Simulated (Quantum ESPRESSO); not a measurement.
Runs of Quantum ESPRESSO 7.5 on SiO2. It takes space group Ima2 (No. 46, orthorhombic). Conventional cell: a = 10.217 Å, b = 7.958 Å, c = 4.957 Å, α = 90.00°, β = 90.00°, γ = 90.00°. Si (site symmetry 1) has 4 O at 1.61 to 1.62 Å as nearest neighbours. O (site symmetry 2) has 2 Si at 1.61 Å as nearest neighbours. O (site symmetry m) is surrounded by 2 Si at 1.62 Å. O (site symmetry 1) has 2 Si at 1.62 Å as nearest neighbours. 

| task | level | potentials or basis | k mesh | form of the LDA correlation | gap on the mesh (eV) | pressure (GPa) | V0 of scaled cells (Å³/atom) | B0 (GPa) | largest force (eV/Å) |
| --- | --- | --- | --- | --- | --- | --- | --- | --- | --- |
| equation of state | PBEsol | GBRV 1.5 PBEsol | 5 × 5 × 5 | - | - | - | (c) | 141 | - |
| equation of state | LDA | GBRV 1.5 LDA | 5 × 5 × 5 | PZ81 | - | - | 16.57 | (a) | - |
| band structure | PBEsol | GBRV 1.5 PBEsol | 6 × 6 × 6 | - | (b) | 1.2 | - | - | 0.29 |
| band structure | LDA | GBRV 1.5 LDA | 6 × 6 × 6 | PZ81 | 5.64 | -2.0 | - | - | 0.41 |

Alike in all rows: no spin polarisation; cell as given; cutoff (eV) 612; smearing fermi-dirac 0.05 eV.

Question: Estimate the missing entries.

Answer: (a) 147; (b) 5.75; (c) 16.94.

Caveats: the cell was scaled at fixed shape and fractional positions, which overstates the stiffness of a crystal with free parameters, most of all of layers and chains (some runs); some levels on the path didn't converge (some runs).

A k mesh can miss the band edges.

Not every run made on this cell is shown here.

Wall times with 12 atoms in the input: PBEsol band structure, 10 min; LDA band structure, 11 min; PBEsol equation of state, 19 min; LDA equation of state, 19 min. They ran on 2 MPI ranks of Arm Neoverse V1. Launch command of the longest: `OMP_NUM_THREADS=1 mpirun -n 2 pw.x -nk 2 -in pw.in > pw.out`. This isn't a like-for-like benchmark. The hosts were shared, so the times are rough.
